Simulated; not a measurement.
Starting structure, (010) slab as cut from the bulk (AlCl₃, C2/m (No. 12), (0 1 0) face):

```
CELL_PARAMETERS angstrom
5.93383 0.00000 0.00000
1.90999 6.25490 0.00000
0.00000 0.00000 28.70120
ATOMIC_POSITIONS crystal
Cl 0.29111 0.21260 0.26131
Cl 0.70889 0.78740 0.26131
Al 0.50000 0.00000 0.32097
Cl 0.24793 0.78774 0.32562
Cl 0.75207 0.21226 0.32562
Cl 0.25207 0.21226 0.37602
Cl 0.74793 0.78774 0.37602
Al 0.00000 0.00000 0.38067
Cl 0.79111 0.21260 0.44032
Cl 0.20889 0.78740 0.44032
Al 0.00000 0.00000 0.49998
Cl 0.74793 0.78774 0.50463
Cl 0.25207 0.21226 0.50463
Cl 0.75207 0.21226 0.55503
Cl 0.24793 0.78774 0.55503
Al 0.50000 0.00000 0.55968
Cl 0.29111 0.21260 0.61933
Cl 0.70889 0.78740 0.61933
Al 0.50000 0.00000 0.67899
Cl 0.24793 0.78774 0.68364
Cl 0.75207 0.21226 0.68364
Cl 0.25207 0.21226 0.73404
Cl 0.74793 0.78774 0.73404
Al 0.00000 0.00000 0.73869
```

All numbers below come from DFT PBEsol, scalar-relativistic, plane waves, PAW. Cutoff 420 eV; k points 5×5×1 on the computed 24-atom cell (Γ-centred); Gaussian smearing, width 0.05 eV; no spin polarisation. A dipole correction removes the field between periodic images along c.

All atoms are free. The cell is fixed. Force threshold 0.02 eV/Å.

(1) Where does it end?

Results:

(1) The energy falls by 0.634 eV in 10 steps, to:

```yaml
crystal:
  lattice:
    - [5.93383, 0.00000, 0.00000]
    - [1.90999, 6.25490, 0.00000]
    - [0.00000, 0.00000, 28.70120]
  atoms:
    - { symbol: Cl, position: [0.28179, 0.21017, 0.26272] }
    - { symbol: Cl, position: [0.71821, 0.78983, 0.26272] }
    - { symbol: Al, position: [0.50000, 0.00000, 0.31437] }
    - { symbol: Cl, position: [0.25578, 0.77484, 0.32604] }
    - { symbol: Cl, position: [0.74422, 0.22516, 0.32604] }
    - { symbol: Cl, position: [0.24943, 0.20211, 0.37811] }
    - { symbol: Cl, position: [0.75057, 0.79789, 0.37811] }
    - { symbol: Al, position: [0.00000, 0.00000, 0.37315] }
    - { symbol: Cl, position: [0.78316, 0.21717, 0.44291] }
    - { symbol: Cl, position: [0.21684, 0.78283, 0.44291] }
    - { symbol: Al, position: [0.00000, 0.00000, 0.49468] }
    - { symbol: Cl, position: [0.75569, 0.77666, 0.50620] }
    - { symbol: Cl, position: [0.24431, 0.22334, 0.50620] }
    - { symbol: Cl, position: [0.74780, 0.20394, 0.55800] }
    - { symbol: Cl, position: [0.25220, 0.79606, 0.55800] }
    - { symbol: Al, position: [0.50000, 0.00000, 0.55360] }
    - { symbol: Cl, position: [0.27797, 0.21313, 0.62334] }
    - { symbol: Cl, position: [0.72203, 0.78687, 0.62334] }
    - { symbol: Al, position: [0.50000, 0.00000, 0.67551] }
    - { symbol: Cl, position: [0.26503, 0.76487, 0.68398] }
    - { symbol: Cl, position: [0.73497, 0.23513, 0.68398] }
    - { symbol: Cl, position: [0.25246, 0.19487, 0.73954] }
    - { symbol: Cl, position: [0.74754, 0.80513, 0.73954] }
    - { symbol: Al, position: [0.00000, 0.00000, 0.72587] }
```

Cost: 1 run of about 41 core-minutes, on Arm Neoverse V2 (shared hosts).